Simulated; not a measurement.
## SrC2: the effect of functional

The system is SrC2.

```
CELL_PARAMETERS angstrom
-2.05715 2.05715 3.38300
2.05715 -2.05715 3.38300
2.05715 2.05715 -3.38300
ATOMIC_POSITIONS crystal
Sr 0.00000 0.00000 0.00000
C 0.58800 0.58800 0.00000
C 0.41200 0.41200 0.00000
```

Alike in all runs:

| Quantity | Value |
| --- | --- |
| Program | unnamed code |
| Task | band structure |
| Potentials or basis | all-electron LAPW, scalar-relativistic |
| Basis error allowed | 0.002 eV/atom |
| k mesh | 9 × 9 × 9 |
| Occupations | fermi-dirac, width 0.05 eV |
| Spin | no spin polarisation |

| functional | cutoff | gap on the mesh (eV) | pressure (GPa) | largest force (eV/Å) |
| --- | --- | --- | --- | --- |
| PBEsol | 687 eV (chosen from the basis error) | 1.85 | 5.0 | 6.59 |
| LDA | 692 eV (chosen from the basis error) | 1.82 | 2.5 | 6.00 |
| r2SCAN | 685 eV (chosen from the basis error) | ? | ? | ? |

Problem. What does the run with functional r2SCAN give?

Solution. gap on the mesh 2.31 eV; pressure 5.9 GPa; largest force 5.93 eV/Å.

Caveats: forces of over 1 eV/Å show positions far from the minimum, so gaps and moduli don't describe the material at rest.

A k mesh can miss the band edges.

Wall time of the runs with 3 atoms in the input: PBEsol band structure, 62 s; LDA band structure, 63 s; r2SCAN band structure, 69 s. They ran on 2 threads of Intel Xeon Platinum 8375C (Ice Lake). The times give a sense of scale, and aren't a controlled comparison. The hosts were shared, and the program was a development build.
